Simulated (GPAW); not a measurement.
NbRh:

```
CELL_PARAMETERS angstrom
2.84200 0.00000 0.00000
0.00000 2.84200 0.00000
0.00000 0.00000 3.80900
ATOMIC_POSITIONS crystal
Rh 0.50000 0.50000 0.50000
Nb 0.00000 0.00000 0.00000
```

```yaml
Program: GPAW 26.7.0
Task: single point
Functional: PBE
Potentials_or_basis: GPAW PAW data sets (gpaw-data 1.2.1)
Cutoff: 600 eV
Basis: pw
k_mesh: 9 × 9 × 7
Occupations: fermi-dirac, width 0.05 eV
Spin: no spin polarisation
```

On this cell: pressure 7.3 GPa; largest force under 0.003 eV/Å; band gap on the k mesh none (metal or under the smearing width).

The same run follows on a disturbed copy (atoms moved at random, drawn with an rms of 0.05 Å):

```
Rh Nb
1.0
     2.84200    0.00000    0.00000
     0.00000    2.84200    0.00000
     0.00000    0.00000    3.80900
Rh Nb
1 1
Direct
  0.49796 0.49400 0.50008
  0.99886 0.01433 0.98273
```

Question: What changes?

Answer: The energy (extrapolated to zero smearing) moves by +13.5 meV/atom; pressure 8.0 GPa; largest force 0.657 eV/Å; band gap on the k mesh none (metal or under the smearing width).

Forces in eV/Å, atoms in the order of the input:
```
Rh   0.012  0.273 -0.598
Nb  -0.012 -0.273  0.598
```

Stress tensor (GPa, compression positive):
```
 6.85  0.00 -0.03
 0.00  6.72 -0.59
-0.03 -0.59 10.34
```

Run times: of two timed runs behind this (PBE single point; inputs of 2 atoms), the shorter took 31 s of wall time and the longer 2.4 min, on one thread of Arm Neoverse V2. The hosts were shared with other jobs.
